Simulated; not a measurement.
Crystal: TiPbO3.

```
Pb Ti O
1.0
     3.87955    0.00000    0.00000
     0.00000    3.87955    0.00000
     0.00000    0.00000    4.28589
Pb Ti O
1 1 3
Direct
  0.00000 0.00000 0.12359
  0.50000 0.50000 0.58251
  0.50000 0.50000 0.99578
  0.50000 0.00000 0.49416
  0.00000 0.50000 0.49416
```

The cell is a database's computed one.

- Program: an electronic-structure code
- Task: single point
- Functional: PBE
- Potentials or basis: all-electron LAPW, scalar-relativistic
- Cutoff: 494 eV (chosen from the basis error)
- Basis error allowed: 0.001 eV/atom
- k mesh: 7 × 7 × 6
- Occupations: fermi-dirac, width 0.05 eV
- Spin: no spin polarisation

On this cell: pressure 3.5 GPa; largest force 0.170 eV/Å; band gap on the k mesh 1.92 eV, indirect (least direct gap 2.41 eV).

The same run follows on a disturbed copy (atoms moved at random, drawn with an rms of 0.05 Å):

```
Pb Ti O
1.0
     3.87955    0.00000    0.00000
     0.00000    3.87955    0.00000
     0.00000    0.00000    4.28589
Pb Ti O
1 1 3
Cartesian
  0.0060 -0.0136 0.5051
  1.9373 1.9690 2.4274
  2.0107 1.9258 4.3159
  1.9612 0.0242 2.1095
  -0.0185 1.9612 2.1198
```

Question: What does the disturbed cell give?

Answer: The energy moves by +26.1 meV/atom; pressure 0.8 GPa; largest force 1.548 eV/Å; band gap on the k mesh 1.57 eV, indirect (least direct gap 2.23 eV).

Forces in eV/Å, atoms in the order of the input:
```
Pb  -0.081  0.123 -0.405
Ti   0.115 -0.165  1.535
O   -0.345  0.189 -1.412
O   -0.180 -0.149  0.161
O    0.491  0.002  0.121
```

Stress tensor (GPa, compression positive):
```
 3.35  0.03 -0.32
 0.03  3.20 -0.16
-0.32 -0.16 -4.23
```

Caveats: spin-orbit coupling is left out, which as a rule narrows the gap of such compounds by several tenths of an eV; an odd mesh through Γ misses points on the zone boundary, where band edges often lie.

Time and hardware: of two timed runs behind this (PBE single point; inputs of 5 atoms), the shorter took 61 s of wall time and the longer 3.8 min, on 4 threads of Intel Xeon at 2.7 GHz. Launch command: `dft run input.yaml --threads 4 --pin off --max-ram 12288MiB --backend cpu --events-out ev --progress --plain --runs-dir out`. The hosts were shared, and the program was a development build.
